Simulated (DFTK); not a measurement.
The system is SiC (Moissanite 3C).

```
Si C
1.0
     0.00000    2.17900    2.17900
     2.17900    0.00000    2.17900
     2.17900    2.17900    0.00000
Si C
1 1
Direct
  0.00000 0.00000 0.00000
  0.75000 0.75000 0.75000
```

Base run:

```yaml
Program: DFTK 0.8.2
Functional: r2SCAN
Potentials_or_basis: cp2k.nc.sr.pbe.v0_1.semicore.gth (PBE, GTH)
Cutoff: 2068 eV
k_mesh: 8 × 8 × 8
Occupations: fermi-dirac, width 0.05 eV
Spin: no spin polarisation
```

Its results: band gap on the k mesh 1.70 eV, indirect (least direct gap 5.08 eV).

**Question.** The run is repeated on the same cell with these changes: functional from r2SCAN to BJ06. What comes out?

**Answer.** Band gap on the k mesh 1.62 eV, indirect (least direct gap 4.79 eV).

Caveats: GTH potentials come without recommended cutoffs, and this one wasn't checked for convergence; the program leaves the constant c of mgga_x_tb09 at 1, so the potential is Becke-Johnson's (BJ06) and not Tran and Blaha's, with levels but no total energy (some runs); the program warned that the kinetic-energy density falls under its von Weizsäcker bound, which can give unphysical results (some runs).

Not every run made on this cell is shown here.

Run times: of two timed runs behind this (inputs of 2 atoms), the shorter took 12 min of wall time and the longer 15 min, on one thread of AMD EPYC (Zen 3) or Intel Xeon at 2.5 GHz (Skylake/Cascade Lake). Of these: r2SCAN band structure, 15 min. Launch command: `julia --threads=1 run.jl`. The hosts were shared with other jobs, which can slow a run.
